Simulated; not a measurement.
# Cu2O (Cuprite) (Pn-3m): notebook, part 2 of 2

Earlier steps stand in the parts before.

## Step 3: Relaxation of cell and atoms, LDA+U

Contents of input.yaml:

```yaml
crystal:
  lattice:
    - [4.26, 0.0, 0.0]
    - [0.0, 4.26, 0.0]
    - [0.0, 0.0, 4.26]
  atoms:
    - { symbol: Cu, position: [0.75, 0.25, 0.75] }
    - { symbol: Cu, position: [0.75, 0.75, 0.25] }
    - { symbol: Cu, position: [0.25, 0.75, 0.75] }
    - { symbol: Cu, position: [0.25, 0.25, 0.25] }
    - { symbol: O, position: [0.5, 0.5, 0.5] }
    - { symbol: O, position: [0.0, 0.0, 0.0] }
hamiltonian:
  xc: lda
  pseudopotentials: { kind: paw }
  hubbard: { sites: [{ species: Cu, l: d, u_eff: 7.0 }] }
kpoints:
  mp_grid: { grid: [6, 6, 6] }
scf:
  occupations: { method: fermi_dirac, width: 0.05 }
output:
  forces: true
  stress: true
relax:
  f_tol: 0.01
  max_steps: 40
  cell: { stress_tol: 0.05 }
```

Potentials or basis: built-in PAW.

Started as:

```bash
$ dft run input.yaml --threads 2 --pin off --max-ram 5120MiB --backend cpu --events-out ev --progress --plain --runs-dir out
```

The program printed:

```text
Warning: RAYON_NUM_THREADS=2 ignored (pool sized by the plan → 2); use --threads N
Cu: projections on atomic orbitals take those of the free atom [Ne] 3s2 3p6 3d10 4s1, of charge +0.00 (hamiltonian.pseudopotentials.projection_atoms); the dataset's partial waves leave at most 2.0e-6 of an orbital's norm unspanned inside its sphere
O: projections on atomic orbitals take those of the free atom [He] 2s2 2p4, of charge +0.00 (hamiltonian.pseudopotentials.projection_atoms); the dataset's partial waves leave at most 1.9e-8 of an orbital's norm unspanned inside its sphere
Engine: dft, x86_64-unknown-linux-gnu
Pseudopotentials: kind: paw
Pseudopotential: Cu, paw, valence charge 19, recommended cutoff 420 eV (normal), Cu.paw
Pseudopotential: O, paw, valence charge 6, recommended cutoff 420 eV (normal), O.paw
Functional definition: SPW92
  exchange = slater_x
  correlation = pw_c
Crystal: 6 atoms, lattice volume = 77.309 Å³
Basis set: ecut = 420 eV, 1503 PW (Γ)
Bands: 53, of which v1, the nominal top of the filled ones, is band 44 counted from 1 (43 counted from 0)
Symmetry: 48 space group operations
Space group: Pn-3m (ITA 224), of the structure as read, at distance tolerance 4.3e-5 Å
k-points: 20 of 216
Non-local potential: Cu, projectors of the file, l = 0: 3, l = 1: 2, l = 2: 3, l = 3: 1
Non-local potential: O, projectors of the file, l = 0: 2, l = 1: 2, l = 2: 1
PAW form: soft (Blöchl's): semilocal exchange-correlation on the pseudo side does not see the compensation charge
PAW frozen core: Cu, regenerated for the run's functional, and the local potential with it (the file was generated under x = pbe(κ = 0.804, μ = 0.2195149727645171), c = pbe(β = 0.06672455060314922))
PAW frozen core: O, regenerated for the run's functional, and the local potential with it (the file was generated under x = pbe(κ = 0.804, μ = 0.2195149727645171), c = pbe(β = 0.06672455060314922))
PAW one-centre angular grid: Cu, 590 points (default); XC on 64 Gauss nodes
PAW one-centre angular grid: O, 110 points (default); XC on 64 Gauss nodes
Initial density: superposition of atomic densities (chi_scale 0.1, normalization cell, long waves of neutral atoms under a Hubbard term (reshape's long-wave potential 0.00 eV rms, cloud 1.98 Å wide))
Initial wavefunctions: pseudopotential atomic-orbital guess
Functional: x = slater, c = lda
SCF iter   1: F=—  HF=-27327.205416 eV  |F-HF|=—  |Δ(HF+E_count)|=         —  Δρ=7.00e-2  dr2=2.74e0  ethr=3.10e-3  ⟨swp⟩=6.0  Hψ=3504  notcnv=0  defer=3
preconditioner: auto → Resta (q_TF=auto, 2.788 Å⁻¹)  ε∞=8.0  [insulator: Δε(μ)=0.842 eV  Ē_g=11.967 eV  σ=0.050 eV  W_gap=1.00  n_scr=26 (ndim 8)  ℏωp=31.6 eV  f_vac=0.004  D(μ)=0.00/eV (n_scr^D=0)  ε∞_Penn≈8.0]
SCF iter   2: F=—  HF=-27326.877962 eV  |F-HF|=—  |Δ(HF+E_count)|=   3.27e-1  Δρ=3.22e-2  dr2=2.90e-1  ethr=3.10e-3  ⟨swp⟩=2.1  Hψ=1904  notcnv=0  defer=59
SCF iter   3: F=—  HF=-27326.964997 eV  |F-HF|=—  |Δ(HF+E_count)|=   8.70e-2  Δρ=1.01e-2  dr2=2.95e-2  ethr=3.30e-4  ⟨swp⟩=2.2  Hψ=1797  notcnv=0  defer=62
SCF iter   4: F=—  HF=-27327.012613 eV  |F-HF|=—  |Δ(HF+E_count)|=   4.76e-2  Δρ=1.64e-2  dr2=9.97e-2  ethr=3.36e-5  ⟨swp⟩=2.0  Hψ=2058  notcnv=0  defer=62
SCF iter   5: F=—  HF=-27326.999301 eV  |F-HF|=—  |Δ(HF+E_count)|=   1.33e-2  Δρ=3.11e-3  dr2=5.59e-3  ethr=3.36e-5  ⟨swp⟩=2.1  Hψ=1778  notcnv=0  defer=62
SCF iter   6: F=—  HF=-27326.998185 eV  |F-HF|=—  |Δ(HF+E_count)|=   1.12e-3  Δρ=4.99e-4  dr2=1.81e-4  ethr=6.35e-6  ⟨swp⟩=2.4  Hψ=1529  notcnv=0  defer=62
SCF iter   7: F=—  HF=-27326.998295 eV  |F-HF|=—  |Δ(HF+E_count)|=   1.11e-4  Δρ=1.74e-4  dr2=3.27e-5  ethr=2.06e-7  ⟨swp⟩=2.0  Hψ=1574  notcnv=0  defer=62
SCF iter   8: F=—  HF=-27326.998293 eV  |F-HF|=—  |Δ(HF+E_count)|=   1.90e-6  Δρ=5.30e-5  dr2=1.54e-6  ethr=3.72e-8  ⟨swp⟩=1.9  Hψ=1096  notcnv=0  defer=62
SCF iter   9: F=-27326.998294 eV  HF=-27326.998294 eV  |F-HF|=1.13e-8  |Δ(HF+E_count)|=   2.45e-7  Δρ=5.83e-6  dr2=2.28e-8  ethr=1.14e-10  ⟨swp⟩=3.0  Hψ=3963  notcnv=0
SCF 1 converged in 9 iterations: F = -27326.998294 eV  dr2 = 2.28e-8
relax step   1: F+E_penalty+E_count = -27326.99829369 eV  Δ(F+E_penalty+E_count) = +0.000e0 eV  max|allowed force component| = 1.542e-18 eV/Å  Δτ_max = 0.0000 Å  P = -3.603 GPa  Ω = 77.309 Å³  (9 SCF iters, dr2 threshold 1.00e-7 eV, accepted)
Crystal: 6 atoms, lattice volume = 76.253 Å³
Initial density: handed on by an earlier stage of this run
[... 57 lines left out ...]
relax step   6: F+E_penalty+E_count = -27327.02570232 eV  Δ(F+E_penalty+E_count) = -2.664e-4 eV  max|allowed force component| = 2.660e-17 eV/Å  Δτ_max = 0.0000 Å  P = -0.001 GPa  Ω = 74.976 Å³  energy of the carried Pulay correction = +2.366e-4 eV  (5 SCF iters, dr2 threshold 4.09e-8 eV, accepted)
iter 1 solved again at ethr=1.19e-7 eV; its pass at ethr=3.10e-3 eV (dr2=1.05e-4 eV) is discarded
SCF iter   1: F=—  HF=-27327.025703 eV  |F-HF|=—  |Δ(HF+E_count)|=         —  Δρ=5.04e-6  dr2=1.68e-8  ethr=1.19e-7  ⟨swp⟩=3.0  Hψ=6216  notcnv=0
eigensolver tolerance schedule: the retry pair's looser diagonalisation over-reported the residual by 6230.72 of it (diagonalisation noise at 0.31 of the residual, at the tolerance the schedule requests for it); recorded, not acted on — ethr = c·dr2/N_el stays at c = 1.0e-1
preconditioner: auto → Resta (q_TF=auto, 2.802 Å⁻¹)  ε∞=8.1  [insulator: Δε(μ)=1.069 eV  Ē_g=12.039 eV  σ=0.050 eV  W_gap=1.00  n_scr=26 (ndim 8)  ℏωp=32.1 eV  f_vac=0.022  D(μ)=0.00/eV (n_scr^D=0)  ε∞_Penn≈8.1]
SCF iter   2: F=—  HF=-27327.025702 eV  |F-HF|=—  |Δ(HF+E_count)|=   9.86e-7  Δρ=4.13e-6  dr2=8.80e-9  ethr=1.91e-11  ⟨swp⟩=3.0  Hψ=2046  notcnv=0
SCF iter   3: F=—  HF=-27327.025702 eV  |F-HF|=—  |Δ(HF+E_count)|=   2.76e-9  Δρ=2.28e-6  dr2=2.26e-9  ethr=1.00e-11  ⟨swp⟩=2.0  Hψ=1620  notcnv=0
SCF iter   4: F=—  HF=-27327.025702 eV  |F-HF|=—  |Δ(HF+E_count)|=  6.91e-10  Δρ=9.09e-7  dr2=4.69e-10  ethr=2.57e-12  ⟨swp⟩=2.0  Hψ=1868  notcnv=0
SCF iter   5: F=—  HF=-27327.025702 eV  |F-HF|=—  |Δ(HF+E_count)|=  4.00e-11  Δρ=6.00e-7  dr2=1.32e-10  ethr=1.00e-12  ⟨swp⟩=2.0  Hψ=1520  notcnv=0
SCF iter   6: F=-27327.025702 eV  HF=-27327.025702 eV  |F-HF|=3.64e-12  |Δ(HF+E_count)|=  9.82e-11  Δρ=2.98e-7  dr2=5.41e-11  ethr=1.00e-12  ⟨swp⟩=4.0  Hψ=3533  notcnv=0
SCF 7 converged in 6 iterations: F = -27327.025702 eV  dr2 = 5.41e-11
relax step   7: F+E_penalty+E_count = -27327.02570233 eV  Δ(F+E_penalty+E_count) = -5.180e-9 eV  max|allowed force component| = 2.409e-17 eV/Å  Δτ_max = 0.0000 Å  P = -0.004 GPa  Ω = 74.976 Å³  stress off target by 4.21e-3 GPa  SCF on the basis re-selected at this cell (its energy is not comparable with the rows above)  (6 SCF iters)
basis re-selected at this cell: Δ(F+E_penalty+E_count) = -5.180e-9 eV, ΔP = -0.003 GPa vs the last step (what re-selecting the basis moved, of the pressure what is left beyond the Pulay correction that the steps carried, after the strain that the cell walked since its last selection, with what the two solves' SCF thresholds leave and, on support functions, any second-order correction that the steps lacked; it is no measure of the basis error at this ecutwfc). This SCF's stress stands 4.21e-3 GPa from its target on what of the cell is left free (relax.cell.stress_tol is 5.00e-2 GPa) and its largest allowed force component is 2.41e-17 eV/Å (relax.f_tol is 1.00e-2 eV/Å): within both
SCF converged after 6 iterations
Free energy (F): -27327.025702 eV
Harris-Foulkes:  -27327.025702 eV  (|F-HF|=3.64e-12)
Internal energy: -27327.025702 eV  (E = F + TS)
E sigma→0 (E₀):  -27327.025702 eV
Entropy (-TS):   -0.000001 eV (-0.000 meV/atom)
Fermi energy:    10.409897 eV
--- Per-component energies (eV) ---
  E_band       = -1897.468665
  E_kinetic    = 1551.891290
  E_local      = -19613.044703  (includes V_loc(G=0)·N_el)
  E_nonlocal   = 1724.057997
  E_hartree    = 8577.707748
  E_xc         = -493.071947
  E_vxc        = -637.827756  (∫ρ·V_xc dr)
  E_hubbard    = 2.888949  (on-site DFT+U / exact-exchange correction)
  E_vhub       = -131.059326  (the Hubbard potential's part of the band-sum identity)
  E_paw        = -6703.453474  (= ΣΔE_a)
  E_vpaw       = -1946.907989  (= ΣTr[D̂ρ^β])
  E_aug_tail   = 0.005562  (compensation charges beyond the density's cutoff)
  E_ewald      = -12375.999608
  E_core_change = 1.992483  (= ΣΔE_core)
  E_smearing   = -0.000001  (= −TS)
  E_closure    = -0.000000  (closes the sum)
  Σ components = -27327.025702   (vs F -27327.025702, Δ=0.00e0)
--- Forces (eV/Å), atoms counted from 1 ---
  atom   1  Cu     0.00000000    -0.00000000     0.00000000
  atom   2  Cu     0.00000000    -0.00000000    -0.00000000
  atom   3  Cu    -0.00000000    -0.00000000     0.00000000
  atom   4  Cu    -0.00000000    -0.00000000    -0.00000000
  atom   5  O      0.00000000    -0.00000000     0.00000000
  atom   6  O     -0.00000000    -0.00000000    -0.00000000
  max |Σ_I F_I| component: 4.63e-18 eV/Å
--- Stress (GPa, compression-positive) ---
       -0.004205       0.000000       0.000000
        0.000000      -0.004205      -0.000000
        0.000000      -0.000000      -0.004205
  P = ⅓ Tr σ = -0.0042 GPa (-0.042 kbar)
Occupation matrices written to <dir>
--- Relaxed structure (5 steps of the walk, 5 accepted, 2 SCFs on fresh bases) ---
  F+E_penalty+E_count = -27327.02570233 eV   max|allowed force component| = 2.409e-17 eV/Å   (the final SCF, on the basis selected at the relaxed cell)
  cell:  # Å, volume = 74.9763 Å³
    - [4.216718296019663, -1.9259299443872356e-34, 2.246918268451775e-34]
    - [1.2839532962581572e-34, 4.216718296019663, -6.620384183831123e-35]
    - [1.925929944387236e-34, -6.419766481290786e-35, 4.216718296019663]
  atoms:
    - { symbol: Cu, position: [0.75, 0.25, 0.75] }
    - { symbol: Cu, position: [0.75, 0.75, 0.25] }
    - { symbol: Cu, position: [0.25, 0.75, 0.75] }
    - { symbol: Cu, position: [0.25, 0.25, 0.25] }
    - { symbol: O, position: [0.5, 0.5, 0.5] }
    - { symbol: O, position: [-3.590868502042418e-35, -1.5312699493340715e-35, 2.2742167179601976e-35] }
```

occupation_matrices:

```text
# The occupation matrices of the corrected shells as a run of the program 0.0.0 ended. An entry of
# hamiltonian.hubbard.sites starts from them by `starting_ns: <path of this file>`, where that key's refused
# combinations let it.
# Free energy -27327.025702 eV.
# projection_atom_Cu: [Ne] 3s2 3p6 3d10 4s1
[... 44 lines left out ...]
  site3_d:
    matrix:
      - [0.9967190737843082, -0.00024781417009757297, -0.00024781417009757286, -2.2802197876085086e-17, -0.000495628340195147]
      - [-0.00024781417009757297, 0.9645350536501719, -0.031579657621016236, -0.00042922673344451286, 0.03157965762101624]
      - [-0.00024781417009757286, -0.031579657621016236, 0.964535053650172, 0.00042922673344451313, 0.031579657621016236]
      - [-2.2754764031038845e-17, -0.00042922673344451286, 0.00042922673344451313, 0.9967190737843081, -2.1132280165007643e-20]
      - [-0.0004956283401951471, 0.03157965762101624, 0.031579657621016236, -5.1625466266162455e-20, 0.9645350536501719]
```

It took 13 s on 2 threads of Intel Xeon Platinum 8559C (Emerald Rapids), shared host; peak memory 0.53 GiB.

Results:

```
Free energy                            : -27327.0257 eV
Relaxed volume                         : 12.50 Å³/atom
Relaxed cell                           : a = 4.217 Å, b = 4.217 Å, c = 4.217 Å, α = 90.00°, β = 90.00°, γ = 90.00°
Space group after relaxing (to 0.05 Å) : Pn-3m (No. 224)
Energy gained by relaxing              : 4.6 meV/atom
Ionic steps                            : 7
Pressure after relaxing                : 0.0 GPa
Band gap on the k mesh                 : 1.07 eV
```

The path:
```csv
step,energy change (eV),largest force (eV/Å),volume (Å³)
1,0.0000,0.0000,77.31
2,-0.0219,0.0000,76.25
3,-0.0336,0.0000,74.98
4,-0.0334,0.0000,75.05
5,-0.0271,0.0000,75.05
6,-0.0274,0.0000,74.98
7,-0.0274,0.0000,74.98
```

Final structure:
```yaml
crystal:
  lattice:
    - [4.21672, 0.00000, 0.00000]
    - [0.00000, 4.21672, 0.00000]
    - [0.00000, 0.00000, 4.21672]
  atoms:
    - { symbol: Cu, position: [0.75000, 0.25000, 0.75000] }
    - { symbol: Cu, position: [0.75000, 0.75000, 0.25000] }
    - { symbol: Cu, position: [0.25000, 0.75000, 0.75000] }
    - { symbol: Cu, position: [0.25000, 0.25000, 0.25000] }
    - { symbol: O, position: [0.50000, 0.50000, 0.50000] }
    - { symbol: O, position: [0.00000, 0.00000, 0.00000] }
```

Eigenvalues of the final occupation matrices:
| site | spin | trace | eigenvalues |
| --- | --- | --- | --- |
| site 1 | 1 | 4.89 | 0.90 1.00 1.00 1.00 1.00 |
| site 2 | 1 | 4.89 | 0.90 1.00 1.00 1.00 1.00 |
| site 3 | 1 | 4.89 | 0.90 1.00 1.00 1.00 1.00 |
| site 4 | 1 | 4.89 | 0.90 1.00 1.00 1.00 1.00 |

Caveat: the plane-wave basis is chosen anew once the cell has moved, so the energies of steps on either side of that aren't comparable; the pressure holds a Pulay correction of +0.5 GPa for the finite cutoff; the PAW data sets come from PBE, with cores solved anew for the run's functional, which leaves a small shift of forces and pressure.
